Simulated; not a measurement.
Runs of the program on Mo. The structure is cubic, space group Im-3m (No. 229). Conventional cell: a = 3.168 Å, b = 3.168 Å, c = 3.168 Å, α = 90.00°, β = 90.00°, γ = 90.00°. Mo (site symmetry m-3m) is surrounded by 8 Mo at 2.74 Å.

```csv
task,level,potentials or basis,spin,U,cell,k mesh,cutoff (eV),smearing,start of the occupations,double counting,hubbard projectors,other functionals evaluated on the density,scf convergence dr2 threshold,basis error allowed,other keys,gap on the mesh (eV),pressure (GPa),moment (μB)
single point,r2SCAN+D4+U,"all-electron LAPW, scalar-relativistic",off,Mo d U = 4 eV,as given,12 × 12 × 12,267,gaussian 0.1 eV,auto,fll,ortho-atomic,"RPBE, BLYP, PBE",-,0.0005 eV/atom,-,none,-2.0,-
density of states,PBE exchange only,"all-electron LAPW, relativistic spinors","non-collinear, ferromagnetic start, SOC",-,cell strained at random at fixed volume,9 × 9 × 9,258,fermi-dirac 0.1 eV,-,-,-,-,-,0.001 eV/atom,-,none,23.6,0.00
projected density of states,LDA,"all-electron LAPW, relativistic spinors","SOC, no magnetisation",-,cell strained at random at fixed volume,9 × 9 × 9,254,fermi-dirac 0.05 eV,-,-,-,-,-,0.001 eV/atom,-,-,-13.9,-
band structure,PBE,"all-electron LAPW, point nuclei","non-collinear, ferromagnetic start, SOC",-,as given,9 × 9 × 9,232,tetrahedron,-,-,-,-,1e-09,0.002 eV/atom,scf.occupations.width = left out; …,-,(a),0.00
```

Problem. Estimate the missing entries.

Solution. (a) -1.0.

Caveats: the k mesh is thin for a metal, which can move the energy by tens of meV per atom (some runs); the starting moments weren't kept (some runs); U is the effective U less J, on atomic orbitals that reach past the spheres (some runs); U without spin polarisation on a metal has little footing (some runs); pairwise dispersion overbinds metals, which lowers pressure and volume (some runs); the U is typed as a test and isn't derived for this compound (some runs); with tetrahedron occupations forces and stress needn't match the slope of the energy (some runs).

A k mesh can miss the band edges, and rows without SOC leave out spin-orbit coupling on Mo.

A gap of «none» marks a metal or a gap under the smearing width.

Cost: 4 timed runs behind this needed 8.5 s to 6.3 min of wall time each, on one thread of Arm Neoverse V2. Among them: r2SCAN+D4+U single point, 8.5 s; PBE band structure with spin-orbit coupling, 88 s. Launch command: `dft run input.yaml --threads 1 --pin off --max-ram 2560MiB --backend cpu --events-out ev --progress --plain --runs-dir out`. The times give a sense of scale, and aren't a controlled comparison. The hosts were shared, and the program was a development build.
